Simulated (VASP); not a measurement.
# BeTe: a run that fails (self-consistent run)

BeTe, F-43m (no. 216), 2 atoms in the cell. HSE06; PAW potentials Te, Be (PBE set).

INCAR.step1:
```
PREC     = Accurate       # precision mode
ENCUT    = 450            # plane-wave cutoff, eV
EDIFF    = 1E-5           # SCF threshold, eV
ISMEAR   = 0              # smearing method
SIGMA    = 0.02           # smearing width, eV
LREAL    = False          # projectors in reciprocal space
LASPH    = True           # aspherical terms in the spheres
ALGO     = Normal         # electronic algorithm
NELM     = 100            # most SCF steps
ISIF     = 2              # what is computed and relaxed
LWAVE    = True           # write WAVECAR
LCHARG   = False          # write CHGCAR
GGA      = PE             # functional
NKRED    = 2             
```

INCAR.step2, as INCAR.step1 but for:
```
- EDIFF = 1E-5
- LWAVE = True
+ EDIFF = 1E-7
+ LWAVE = False
+ PRECFOCK = Fast
+ ISTART = 1
+ LHFCALC = True
+ HFSCREEN = 0.2
```

KPOINTS:
```
Automatic mesh
0
Gamma
  3 3 3
  0 0 0
```

POSCAR:
```
BeTe
1.0
    0.0000000000      2.7700000000      2.7700000000
    2.7700000000      0.0000000000      2.7700000000
    2.7700000000      2.7700000000      0.0000000000
Te Be
1 1
Direct
    0.7500000000      0.7500000000      0.7500000000
    0.0000000000      0.0000000000      0.0000000000
```

Commands (each step's output is kept before the next begins):
```
cat potpaw_PBE.64/Te/POTCAR potpaw_PBE.64/Be/POTCAR > POTCAR
cp INCAR.step1 INCAR
mpirun -np 1 vasp_std > vasp.out
cp INCAR.step2 INCAR
mpirun -np 1 vasp_std > vasp.out
```

OSZICAR:
```
N       E                     dE             d eps       ncg     rms          rms(c)
```

VASP's last message:
```
internal error in FOCK_FCC: number of k-points incorrect 1 27 2 2 2
```

## What went wrong?

Cause: reduction that doesn't divide the mesh. NKRED thins the mesh of the exact exchange, so it has to divide the number of k points along each axis.

k mesh: 3 × 3 × 3 becomes 4 × 4 × 4.

Changes that mend it:
```
(all steps)
- NKRED = 2
(KPOINTS)
-  3 3 3
+  4 4 4
```
